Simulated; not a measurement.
# Fe2As: the cost of one run

Program: an electronic-structure code. Level of theory: DFT, PAW plane waves, r2scan. These are calculated values, not measurements.

3 further runs of the same task are left out: 3 for a known fault of the program.

**1. The structure to begin with**

It takes space group P4/nmm (No. 129, tetragonal). Conventional cell: a = 3.627 Å, b = 3.627 Å, c = 5.973 Å, α = 90.00°, β = 90.00°, γ = 90.00°. Around Fe (site symmetry -4m2) lie 4 As at 2.41 Å and 8 Fe at 2.56 to 2.68 Å. Around Fe (site symmetry 4mm) lie 5 As at 2.42 to 2.59 Å and 4 Fe at 2.68 Å. As (site symmetry 4mm) has 9 Fe at 2.41 to 2.59 Å as nearest neighbours.

As a file:

```cif
data_structure
_symmetry_space_group_name_H-M 'P 1'
_symmetry_Int_Tables_number 1
_cell_length_a 3.6270
_cell_length_b 3.6270
_cell_length_c 5.9730
_cell_angle_alpha 90.000
_cell_angle_beta 90.000
_cell_angle_gamma 90.000
_cell_volume 78.58
loop_
_atom_site_label
_atom_site_type_symbol
_atom_site_fract_x
_atom_site_fract_y
_atom_site_fract_z
_atom_site_occupancy
Fe1 Fe 0.00000 0.00000 0.00000 1
Fe2 Fe 0.50000 0.50000 0.00000 1
Fe3 Fe 0.00000 0.50000 0.33000 1
Fe4 Fe 0.50000 0.00000 0.67000 1
As1 As 0.00000 0.50000 0.73500 1
As2 As 0.50000 0.00000 0.26500 1
```

**2. A run**

input.yaml reads:

```yaml
crystal:
  lattice:
    - [3.627, 0.0, 0.0]
    - [0.0, 3.627, 0.0]
    - [0.0, 0.0, 5.973]
  atoms:
    - { symbol: Fe, position: [0.0, 0.0, 0.0], spin: 4.0 }
    - { symbol: Fe, position: [0.5, 0.5, 0.0], spin: 4.0 }
    - { symbol: Fe, position: [0.0, 0.5, 0.33], spin: 4.0 }
    - { symbol: Fe, position: [0.5, 0.0, 0.67], spin: 4.0 }
    - { symbol: As, position: [0.0, 0.5, 0.735] }
    - { symbol: As, position: [0.5, 0.0, 0.265] }
  symmetry: { tolerance: 0.0003 }
hamiltonian:
  xc: r2scan
  pseudopotentials: { kind: paw, paw: { folder: soft_1 } }
basis:
  ecutwfc: 500
magnetization:
  spin_polarized: true
scf:
  occupations: { method: fermi_dirac, width: 0.05 }
kpoints:
  mp_grid: { grid: [8, 8, 5], shift: [0, 0, 0] }
output:
  forces: true
  stress: true
  eigenvalues: true
  write_density: true
  write_potential: true
  elf: true
  volumetric_format: npy
```

The run is started by

```bash
> dft run input.yaml --threads 2 --pin off --max-ram 5632MiB --backend cpu --events-out ev --progress --plain --runs-dir out
```

Q: Estimate wall time and peak memory on 2 threads of AMD EPYC 9R45 (Zen 5), shared host.

About 36 s, with a peak of 0.85 GiB.
